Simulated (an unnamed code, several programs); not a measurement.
AgRhO2 (P6_3/mmc) from a database of computed structures, relaxed with PBE in the unnamed code (plane waves, PAW): it is hexagonal, P6_3/mmc (No. 194); a = 3.106 Å, c = 12.569 Å in the conventional setting, 13.13 Å³ an atom. Around Ag lie 2 O at 2.14 Å; around Rh lie 6 O at 2.06 Å; around O lie 3 Rh at 2.06 Å and 1 Ag at 2.14 Å. The cell was then scaled with its shape and fractional coordinates held, which makes it stiffer than a relaxed compression. (Simulation; spin polarisation is off.)

```tsv
V (Å³/atom)	E (meV/atom)
12.338	26.77
13.125	0.00
13.519	5.60
13.913	21.13
```

Question: Pass a cubic E = c₀ + c₁u + c₂u² + c₃u³, with u = V − 13.224 Å³, through these points.

Answer: c₀ = 0.36, c₁ = +7.349, c₂ = 36.958, c₃ = -5.6212 (meV and Å³).

Question: Where is the minimum, and what bulk modulus follows?

Answer: dE/du = 0 at u = -0.097, so V₀ = 13.13 Å³. B = V₀ d²E/dV² = 13.13 × (2c₂ + 6c₃u) = 13.13 × 77.197 = 1013 meV/Å³, and 1 meV/Å³ is 0.16022 GPa: 162 GPa. A third-order Birch-Murnaghan fit to all five points gives 13.12 Å³ and 161 GPa.

Question: Predict the energy and the pressure at the withheld volume, 12.731 Å³.

Answer: With u = -0.493: E ≈ 6.39 meV and P = −dE/dV ≈ +5.32 GPa. The run gives 6.29 meV and, from its stress, +5.28 GPa.

Cost: 5 of the runs behind this (PBE single point; inputs of 8 atoms) took 3.6 to 4.3 s of wall time each (median 4 s), on 2 threads of Arm Neoverse V1. Launch command: `dft run input.yaml --threads 2 --pin off --max-ram 3686MiB --backend cpu --events-out ev --progress --plain --runs-dir out`. The hosts were shared with other jobs. The unnamed code was a development build.
